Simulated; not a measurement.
Crystal: NaBi.

```
CELL_PARAMETERS angstrom
3.40520 0.00000 0.00000
0.00000 3.40520 0.00000
0.00000 0.00000 4.86714
ATOMIC_POSITIONS crystal
Bi 0.00000 0.00000 0.00000
Na 0.50000 0.50000 0.50000
```

The cell is a database's computed one.

Base run:

```yaml
Program: an electronic-structure code
Functional: LDA
Potentials_or_basis: built-in PAW
Cutoff: "420 eV (not typed: the program's choice for these potentials)"
k_mesh: 8 × 8 × 6
Occupations: gaussian, width 0.1 eV
Spin: no spin polarisation
```

Its results: band gap on the k mesh none (metal or under the smearing width); pressure -2.0 GPa.

**Question.** The run is repeated on the same cell with these changes: functional from LDA to PBEsol. What comes out?

**Answer.** Band gap on the k mesh none (metal or under the smearing width); pressure -0.6 GPa.

PBEsol binds less tightly than LDA, so the same cell stands under more pressure.

Caveats: spin-orbit coupling is left out, which moves the levels of the heavy elements; the PAW data sets come from PBE, with cores solved anew for the run's functional, which leaves a small shift of forces and pressure.

Wall times with 2 atoms in the input: PBEsol single point, 4.2 s; LDA single point, 4.3 s. They ran on 2 threads of Intel Xeon at 2.5 GHz (Skylake/Cascade Lake). Each time covers all that its run computed. The hosts were shared, and the program was a development build.
